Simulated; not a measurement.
# P₂Ru from LDA upwards

The starting cell is an entry of the Crystallography Open Database (1977):

```
P Ru
1.0
     5.11690    0.00000    0.00000
     0.00000    5.89150    0.00000
     0.00000    0.00000    2.87090
P Ru
4 2
Direct
  0.16170 0.37270 0.00000
  0.83830 0.62730 0.00000
  0.66170 0.12730 0.50000
  0.33830 0.87270 0.50000
  0.00000 0.00000 0.00000
  0.50000 0.50000 0.50000
```

Atoms and cell were relaxed at zero pressure with plane-wave PAW DFT (one set of PAW datasets, made under PBE, for all functionals; 420 eV; 6×4×10 Γ-centred mesh, fermi-dirac occupations of width 0.020 eV; no spin polarisation, no spin-orbit coupling, no dispersion correction), keeping the symmetry (Pnnm, No. 58).

**Question.** Which functional gives the smallest cell, and how wide is the spread?

**Answer.** The relaxed conventional cells:

| functional | a (Å) | b (Å) | c (Å) | volume (Å³/atom) | formation energy (eV/atom) |
| --- | --- | --- | --- | --- | --- |
| LDA | 5.077 | 5.839 | 2.850 | 14.08 | -0.719 |
| PBEsol | 5.103 | 5.869 | 2.862 | 14.29 | -0.703 |
| PBE | 5.140 | 5.922 | 2.900 | 14.71 | -0.634 |
| the entry | 5.117 | 5.891 | 2.871 | 14.42 | – |

LDA gives the smallest volume and PBE the largest, 4.5 % more, the usual order, since LDA overbinds and PBE's gradient terms loosen the lattice. Against the entry's volume: LDA -2.4 %, PBEsol -1.0 %, PBE +2.0 %; PBEsol comes nearest. The formation energies span 0.08 eV an atom, lowest under LDA.

Caveats: each relaxation keeps the start's symmetry, so a distorted cell may lie lower; computed cells are at 0 K with fixed nuclei, while the entry holds thermal expansion, often some tenths of a per cent in volume and more in soft crystals; formation energies are at zero smearing against the elements' usual phases under the same functional, gases as free molecules, uncorrected.

Run times: 4 timed runs behind this (inputs of 6 atoms) needed 38 to 58 s of wall time each, on 2 threads of Intel Xeon Platinum 8259CL (Skylake/Cascade Lake). Launch command: `dft run input.yaml --threads 2 --pin off --max-ram 5632MiB --backend cpu --events-out ev --progress --plain --runs-dir out`. The hosts were shared, so the times are rough. The program was a development build.
